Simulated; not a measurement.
## Trends among crystals of one structure type (P4/mmm)

All 4 crystals share space group P4/mmm (No. 123) and the same kinds of sites, 2 atoms in the primitive cell. They are database entries and needn't be the stable phases. The set is a selection: crystals with an unstable lattice, a very soft shear in a metal or doubtful stress slopes were left out. Cells are relaxed by PAW under the functional.

Quantity: elastic moduli (Hill averages, relaxed ions; θ_D from sound speeds over directions). Level: PBEsol, PAW on the program's default frozen-core files (fitted under PBE), scalar-relativistic.

```
crystal     cell (conventional)    k mesh  smearing (eV)
   NbRu  a = 3.025, c = 3.382 Å  16×16×14           0.05
   NbRh  a = 2.830, c = 3.826 Å  16×16×12           0.05
   NbIr  a = 2.840, c = 3.859 Å  16×16×12           0.10
   HgPd  a = 3.017, c = 3.726 Å  16×16×14           0.10
```

**Question.** Rank them by C44, lowest first.
A. NbRu
B. NbRh
C. HgPd
D. NbIr

**Answer.** A (51.0 GPa), C (63.8 GPa), B (114 GPa), D (149 GPa).

All values:

```csv
crystal,B (GPa),G (GPa),C11 (GPa),C33 (GPa),C44 (GPa),ν,θ_D (K)
NbRu,255,56.5,335,332,51.0,0.397,315
NbRh,243,85.9,382,406,114,0.342,381
NbIr,281,116,465,461,149,0.319,366
HgPd,146,40.5,192,172,63.8,0.373,213
```

Limits of these numbers: frozen-core PAW files fitted under PBE, their cores solved anew for the functional of the run; responses of metals move with mesh and smearing; the softest shear constant rests on one k mesh, and a soft shear can herald a distortion on cooling; elastic stability says nothing of phonons or of other phases; no spin-orbit coupling on heavy atoms (NbIr, HgPd).

Timing: 4 timed runs behind this (PBEsol elastic-constant; inputs of 2 atoms) needed 2 to 3 min of wall time each, on one thread of various Arm Neoverse and Intel Xeon processors. Launch command of the longest: `dft run input.yaml --threads 1 --pin off --max-ram 2560MiB --backend cpu --events-out ev --progress --plain --runs-dir out`. The hosts were shared, so the times are rough. The program was a development build.
